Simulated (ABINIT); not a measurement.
# GaP (P6_3mc) in ABINIT: further runs

One crystal, GaP, is run at these levels: LDA, PBE; tasks: single point.

Program: ABINIT 10.8.3 (patched build). These are calculated values, not measurements. Logs are shortened: lines on timing, memory, paths and dates and some standing lists are left out, and cuts for length are marked. The log counts tension as positive stress, the text compression.

## 1. The crystal as given

It takes space group P6_3mc (No. 186, hexagonal). Conventional cell: a = 3.842 Å, b = 3.842 Å, c = 6.333 Å, α = 90.00°, β = 90.00°, γ = 120.00°. Around Ga (site symmetry 3m) lie 4 P at 2.36 to 2.37 Å. P (site symmetry 3m) has 4 Ga at 2.36 to 2.37 Å as nearest neighbours.

Measurements of this composition are mostly on another form, of space group No. 216.

## 2. Single point, LDA

File run.abi:

```
pp_dirpath "./"
pseudos "Ga.upf, P.upf"

acell 3.8417188846 3.8417188846 6.33293273 Angstrom
rprim
     1.0000000000     0.0000000000     0.0000000000
    -0.5000000000     0.8660254038     0.0000000000
     0.0000000000     0.0000000000     1.0000000000
ntypat 2
znucl 31 15
natom 4
typat 1 1 2 2
xred
     0.3333333333     0.6666666667     0.0000544900
     0.6666666667     0.3333333333     0.5000544900
     0.3333333333     0.6666666667     0.3739455100
     0.6666666667     0.3333333333     0.8739455100

ecut 36.0

kptopt 1
ngkpt 6 6 3
nshiftk 1
shiftk 0.0 0.0 0.0

ixc 7

nband 22
occopt 3
tsmear 0.00183747

nstep 100
tolvrs 1.0e-10

iomode 3
prtwf 0
prtden 0
prteig 0
prtebands 0
prtvol 2
```

Potentials or basis: PseudoDojo NC SR LDA v0.4.1 standard.

The run is started by

```bash
$ abinit run.abi > log 2>&1
```

run.abo:

```text
.Version 10.8.3 of ABINIT
 Symmetries : space group P6_3 m c (#186); Bravais hP (primitive hexag.)
================================================================================
 Values of the parameters that define the memory need of the present run
     intxc =       0    ionmov =       0      iscf =       7    lmnmax =       6
     lnmax =       6     mgfft =      72  mpssoang =       3    mqgrid =    3233
     natom =       4  nloc_mem =       1    nspden =       1   nspinor =       1
    nsppol =       1      nsym =      12    n1xccc =    2501    ntypat =       2
    occopt =       3   xclevel =       1
       mpw =        5664          nfft =      115200          nkpt =          14
================================================================================
================================================================================

--------------------------------------------------------------------------------
------------- Echo of variables that govern the present computation ------------
--------------------------------------------------------------------------------
 -outvars: echo values of preprocessed input variables --------
            acell      7.2597965446E+00  7.2597965446E+00  1.1967508433E+01 Bohr
              amu      6.97230000E+01  3.09737620E+01
             ecut      3.60000000E+01 Hartree
              ixc           7
         kptrlatt        6    0    0      0    6    0      0    0    3
          kptrlen      3.59025253E+01
            natom           4
            nband          22
            ngfft          40      40      72
             nkpt          14
            nstep         100
             nsym          12
           ntypat           2
           occopt           3
           prtden           0
        prtebands           0
           prteig           0
           prtvol           2
            prtwf           0
            rprim      1.0000000000E+00  0.0000000000E+00  0.0000000000E+00
                      -5.0000000000E-01  8.6602540380E-01  0.0000000000E+00
                       0.0000000000E+00  0.0000000000E+00  1.0000000000E+00
          spgroup         186
           tolvrs      1.00000000E-10
           tsmear      1.83747000E-03 Hartree
            typat      1  1  2  2
           xangst     -4.9342428020E-17  2.2180174322E+00  3.4508150446E-04
                       1.9208594423E+00  1.1090087161E+00  3.1668114465E+00
                      -4.9342428020E-17  2.2180174322E+00  2.3681717595E+00
                       1.9208594423E+00  1.1090087161E+00  5.5346381245E+00
            xcart     -9.3243675345E-17  4.1914454894E+00  6.5210953454E-04
                       3.6298982723E+00  2.0957227447E+00  5.9844063263E+00
                      -9.3243675345E-17  4.1914454894E+00  4.4751960446E+00
[... 222 lines left out ...]
  -0.38826   -0.38584   -0.38486   -0.38469   -0.38410   -0.38409   -0.38205   -0.38186
  -0.38138   -0.38108   -0.29384   -0.22007   -0.08660    0.04686    0.08668    0.09380
   0.13757    0.14552    0.23579    0.25681    0.29951    0.31149
      occupation numbers for kpt#   2
   2.00000    2.00000    2.00000    2.00000    2.00000    2.00000    2.00000    2.00000
   2.00000    2.00000    2.00000    2.00000    2.00000    2.00000    2.00000    2.00000
   2.00000    2.00000    0.00000    0.00000    0.00000    0.00000
 kpt#   3, nband= 22, wtk=  0.05556, kpt=  0.3333  0.0000  0.0000 (reduced coord)
[... 80 lines left out ...]
  -0.38860   -0.38814   -0.38404   -0.38391   -0.38356   -0.38340   -0.38205   -0.38181
  -0.38138   -0.38116   -0.22596   -0.20430   -0.08943   -0.06455    0.02571    0.05508
   0.05975    0.09712    0.23687    0.27354    0.29940    0.31917
      occupation numbers for kpt#  13
   2.00000    2.00000    2.00000    2.00000    2.00000    2.00000    2.00000    2.00000
   2.00000    2.00000    2.00000    2.00000    2.00000    2.00000    2.00000    2.00000
   2.00000    2.00000    0.00000    0.00000    0.00000    0.00000
 kpt#  14, nband= 22, wtk=  0.03704, kpt=  0.3333  0.3333  0.3333 (reduced coord)
  -0.38840   -0.38840   -0.38409   -0.38354   -0.38354   -0.38347   -0.38181   -0.38164
  -0.38164   -0.38145   -0.20273   -0.20273   -0.08629   -0.08629   -0.00336    0.02856
   0.07950    0.07950    0.26631    0.26631    0.28296    0.37915
      occupation numbers for kpt#  14
   2.00000    2.00000    2.00000    2.00000    2.00000    2.00000    2.00000    2.00000
   2.00000    2.00000    2.00000    2.00000    2.00000    2.00000    2.00000    2.00000
   2.00000    2.00000    0.00000    0.00000    0.00000    0.00000
 Total charge density [el/Bohr^3]
)     Maximum=    1.9016E+00  at reduced coord.    0.3500    0.7000    0.9444
)Next maximum=    1.9016E+00  at reduced coord.    0.3500    0.6500    0.9444
)     Minimum=    2.0976E-03  at reduced coord.    0.3250    0.6500    0.3750
)Next minimum=    2.0976E-03  at reduced coord.    0.3250    0.6750    0.3750
   Integrated=    3.6000E+01

--- !EnergyTerms
iteration_state     : {dtset: 1, }
comment             : Components of total free energy in Hartree
kinetic             :  1.30140886364853E+02
hartree             :  5.23121010882356E+01
xc                  : -4.52677100746318E+01
Ewald energy        : -9.63911332049943E+01
psp_core            :  4.16724255456833E+00
local_psp           : -1.37715525077507E+02
non_local_psp       : -7.39405393313393E+01
internal            : -1.66694677680816E+02
'-kT*entropy'       : -9.89418379478817E-09
total_energy        : -1.66694677690710E+02
total_energy_eV     : -4.53599325979123E+03
band_energy         : -8.21841114187512E+00
...

 Cartesian components of stress tensor (hartree/bohr^3)
  sigma(1 1)=  1.30578256E-04  sigma(3 2)=  0.00000000E+00
  sigma(2 2)=  1.30578256E-04  sigma(3 1)=  0.00000000E+00
  sigma(3 3)=  1.31253845E-04  sigma(2 1)=  0.00000000E+00

-Cartesian components of stress tensor (GPa)         [Pressure= -3.8484E+00 GPa]
- sigma(1 1)=  3.84174492E+00  sigma(3 2)=  0.00000000E+00
- sigma(2 2)=  3.84174492E+00  sigma(3 1)=  0.00000000E+00
- sigma(3 3)=  3.86162146E+00  sigma(2 1)=  0.00000000E+00

== END DATASET(S) ==============================================================
================================================================================

 -outvars: echo values of variables after computation  --------
            acell      7.2597965446E+00  7.2597965446E+00  1.1967508433E+01 Bohr
           etotal     -1.6669467769E+02
            fcart      5.9343706543E-28  3.4262104947E-28 -1.2173598515E-04
                      -5.9343706543E-28 -3.4262104947E-28 -1.2173598515E-04
                       5.9343706543E-28  3.4262104947E-28  1.2173598515E-04
                      -5.9343706543E-28 -3.4262104947E-28  1.2173598515E-04
            rprim      1.0000000000E+00  0.0000000000E+00  0.0000000000E+00
                      -5.0000000000E-01  8.6602540380E-01  0.0000000000E+00
                       0.0000000000E+00  0.0000000000E+00  1.0000000000E+00
           strten      1.3057825587E-04  1.3057825559E-04  1.3125384548E-04
                       0.0000000000E+00  0.0000000000E+00  0.0000000000E+00
           xangst     -4.9342428020E-17  2.2180174322E+00  3.4508150446E-04
                       1.9208594423E+00  1.1090087161E+00  3.1668114465E+00
                      -4.9342428020E-17  2.2180174322E+00  2.3681717595E+00
                       1.9208594423E+00  1.1090087161E+00  5.5346381245E+00
             xred      3.3333333333E-01  6.6666666667E-01  5.4490000000E-05
                       6.6666666667E-01  3.3333333333E-01  5.0005449000E-01
                       3.3333333333E-01  6.6666666667E-01  3.7394551000E-01
                       6.6666666667E-01  3.3333333333E-01  8.7394551000E-01
 Calculation completed.
```

Run time: 81 s. Hardware: 1 thread of Arm Neoverse V1, shared host; peak memory 0.1 GiB.

What came out:

| Item | Value |
| --- | --- |
| Free energy | -4535.9933 eV |
| Largest force | 0.006 eV/Å |
| Band gap on the k mesh | 1.19 eV, direct |
| Valence electrons inside the program's atomic spheres | Ga 10.85; P 2.78 |

Forces on the atoms (eV/Å):
```
Ga   0.000  0.000 -0.006
Ga   0.000  0.000 -0.006
P    0.000  0.000  0.006
P    0.000  0.000  0.006
```

Caveat: the cutoff is too short for stress, so the log's stress isn't used; an odd mesh through Γ misses points on the zone boundary, where band edges often lie.

## 3. Single point, PBE

File run.abi:

```
# Pseudopotentials
pp_dirpath "./"
pseudos "31_Ga_13_1.9_2.4_pbe_n_v1.0.psp8, 15_P_5_1.8_1.9_pbe_n_v1.0.psp8"

# Structure
acell 3*1.0
rprim
     7.2597965397     0.0000000000     0.0000000000
    -3.6298982698     6.2871682298     0.0000000000
     0.0000000000     0.0000000000    11.9675084254
ntypat 2
znucl 31 15
natom 4
typat 1 1 2 2
xred
     0.3333333333     0.6666666667     0.0000544900
     0.6666666667     0.3333333333     0.5000544900
     0.3333333333     0.6666666667     0.3739455100
     0.6666666667     0.3333333333     0.8739455100

# Plane-wave basis
ecut 29.0

# k points
kptopt 1
ngkpt 6 6 3
nshiftk 1
shiftk 0.0 0.0 0.0

# Exchange and correlation
ixc 11

# Bands and occupations
nband 22
occopt 3
tsmear 0.05 eV

# SCF cycle
nstep 100
tolvrs 1.0e-10

# Output
iomode 3
prtwf 0
prteig 0
prtebands 0
prtden 1
prtvha 1
prtvclmb 1
prtpot 1
prtelf 1
```

Potentials or basis: SPMS NC PBE v1.0.

The run is started by

```bash
$ abinit run.abi > log 2>&1
```

Wall time 89 s (1 thread of AMD EPYC, shared host); peak memory 0.09 GiB.

It converged, with:

```
Free energy                                           : -4395.9070 eV
Largest force                                         : 0.006 eV/Å
Band gap on the k mesh                                : 1.36 eV, direct
Valence electrons inside the program's atomic spheres : Ga 10.84; P 2.81
```

Forces in eV/Å, atoms in the order of the input:
```
Ga   0.000  0.000  0.006
Ga   0.000  0.000  0.006
P    0.000  0.000 -0.006
P    0.000  0.000 -0.006
```

Levels at points of the mesh, in eV from the valence-band top:
| k point | band 15 | band 16 | band 17 | band 18 | band 19 | band 20 | band 21 | band 22 |
| --- | --- | --- | --- | --- | --- | --- | --- | --- |
| (0.00, 0.00, 0.00) | -1.24 | -0.18 | 0.00 | 0.00 | 1.36 | 1.83 | 3.65 | 3.66 |
| (0.50, 0.00, 0.00) | -4.20 | -2.75 | -2.47 | -1.21 | 1.52 | 2.87 | 3.80 | 4.63 |

Caveat: the cutoff is too short for stress, so the log's stress isn't used; an odd mesh through Γ misses points on the zone boundary, where band edges often lie.
